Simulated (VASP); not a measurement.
Input of a VASP 6.6.1 run:

INCAR

```
SYSTEM = Bi2Te3
  PREC = Accurate
  ENCUT = 520
  EDIFF = 1E-6
  ISMEAR = 0
  SIGMA = 0.03
  LREAL = .False.
  LASPH = .True.
  NELM = 80
  ALGO = Fast
  ISIF = 2
  LWAVE = .False.
  LCHARG = .False.
  LDIPOL = .True.
  IDIPOL = 3
  DIPOL = 0.5 0.5 0.500
  GGA = PE
  IVDW = 12
  NBANDS = 32
  LVHAR = .True.
  LVACPOTAV = .True.
  KPAR = 2
```

Contents of KPOINTS:

```
Automatic mesh
0
Gamma
  9 9 1
  0 0 0
```

Contents of POSCAR:

```
Bi2Te3                                  
1.0
    4.3525385177     -0.0000000000      0.0000000000
   -2.1762692589      3.7694089264      0.0000000000
    0.0000000000      0.0000000000     25.5530903300
  Te              Bi            
     3     2
Direct
     1.0000000000000000    0.0000000000000000    0.3517519747849934
     0.6666666699999979    0.3333333300000021    0.5000000000000000
     0.3333333300000021    0.6666666699999979    0.6482480252150066
     0.3333333300000021    0.6666666699999979    0.4198727692888578
     0.0000000000000000    0.0000000000000000    0.5801272307111421
```

The input KPOINTS_OPT:

```
explicit points
67
Reciprocal
 0.0000000000  0.0000000000  0.0000000000 1
 0.0357142900  0.0000000000  0.0000000000 1
 0.0714285700  0.0000000000  0.0000000000 1
 0.1071428600  0.0000000000  0.0000000000 1
 0.1428571400  0.0000000000  0.0000000000 1
 0.1785714300  0.0000000000  0.0000000000 1
 0.2142857100  0.0000000000  0.0000000000 1
 0.2500000000  0.0000000000  0.0000000000 1
 0.2857142900  0.0000000000  0.0000000000 1
 0.3214285700  0.0000000000  0.0000000000 1
 0.3571428600  0.0000000000  0.0000000000 1
 0.3928571400  0.0000000000  0.0000000000 1
 0.4285714300  0.0000000000  0.0000000000 1
 0.4642857100  0.0000000000  0.0000000000 1
 0.5000000000  0.0000000000  0.0000000000 1
 0.4791666700  0.0416666700  0.0000000000 1
 0.4583333300  0.0833333300  0.0000000000 1
 0.4375000000  0.1250000000  0.0000000000 1
 0.4166666700  0.1666666700  0.0000000000 1
 0.3958333300  0.2083333300  0.0000000000 1
 0.3750000000  0.2500000000  0.0000000000 1
 0.3541666700  0.2916666700  0.0000000000 1
 0.3333333300  0.3333333300  0.0000000000 1
 0.3137254900  0.3137254900  0.0000000000 1
 0.2941176500  0.2941176500  0.0000000000 1
 0.2745098000  0.2745098000  0.0000000000 1
 0.2549019600  0.2549019600  0.0000000000 1
 0.2352941200  0.2352941200  0.0000000000 1
 0.2156862700  0.2156862700  0.0000000000 1
 0.1960784300  0.1960784300  0.0000000000 1
 0.1764705900  0.1764705900  0.0000000000 1
 0.1568627500  0.1568627500  0.0000000000 1
 0.1372549000  0.1372549000  0.0000000000 1
 0.1176470600  0.1176470600  0.0000000000 1
 0.0980392200  0.0980392200  0.0000000000 1
 0.0784313700  0.0784313700  0.0000000000 1
 0.0588235300  0.0588235300  0.0000000000 1
 0.0392156900  0.0392156900  0.0000000000 1
 0.0196078400  0.0196078400  0.0000000000 1
 0.0000000000  0.0000000000  0.0000000000 1
 0.0000000000  0.0000000000  0.0000000000 1
 0.0083766400 -0.0041883200  0.0000000000 1
-0.0083766400  0.0041883200  0.0000000000 1
 0.0244318800 -0.0122159400  0.0000000000 1
-0.0244318800  0.0122159400  0.0000000000 1
-0.0000000000  0.0072543900  0.0000000000 1
 0.0000000000 -0.0072543900  0.0000000000 1
-0.0000000000  0.0211586200  0.0000000000 1
 0.0000000000 -0.0211586200  0.0000000000 1
 0.5000000000  0.0000000000  0.0000000000 1
 0.5083766400 -0.0041883200  0.0000000000 1
 0.4916233600  0.0041883200  0.0000000000 1
 0.5244318800 -0.0122159400  0.0000000000 1
 0.4755681200  0.0122159400  0.0000000000 1
 0.5000000000  0.0072543900  0.0000000000 1
 0.5000000000 -0.0072543900  0.0000000000 1
 0.5000000000  0.0211586200  0.0000000000 1
 0.5000000000 -0.0211586200  0.0000000000 1
 0.3333333300  0.3333333300  0.0000000000 1
 0.3417099700  0.3291450100  0.0000000000 1
 0.3249566900  0.3375216500  0.0000000000 1
 0.3577652100  0.3211173900  0.0000000000 1
 0.3089014500  0.3455492700  0.0000000000 1
 0.3333333300  0.3405877200  0.0000000000 1
 0.3333333300  0.3260789400  0.0000000000 1
 0.3333333300  0.3544919500  0.0000000000 1
 0.3333333300  0.3121747100  0.0000000000 1
```

Potentials or basis: VASP PAW PBE potentials, release 64 (Te, Bi_d).

Command:

```bash
$ cat potpaw_PBE.64/Te/POTCAR potpaw_PBE.64/Bi_d/POTCAR > POTCAR
$ mpirun -np 2 vasp_std > vasp.out
```

Question: Estimate the band gap on the k mesh.

Answer: 1.06 eV, indirect (least direct gap 1.33 eV).

Question: Estimate the ionisation potential of the upper face.

Answer: 5.39 eV.

Question: Predict the band gap along the path.

Answer: 1.05 eV, indirect (least direct gap 1.33 eV).

Caveat: spin-orbit coupling is left out, which as a rule narrows the gap of such compounds by several tenths of an eV. A hybrid or GW would open this gap; PBE tends to underestimate it.

Cost: the PBE+D3(BJ) band structure behind this (5 atoms in its input) took 4.2 min (wall time) on 2 MPI ranks of AMD EPYC 9R14 (Zen 4). The host was shared with other jobs, which can slow a run.
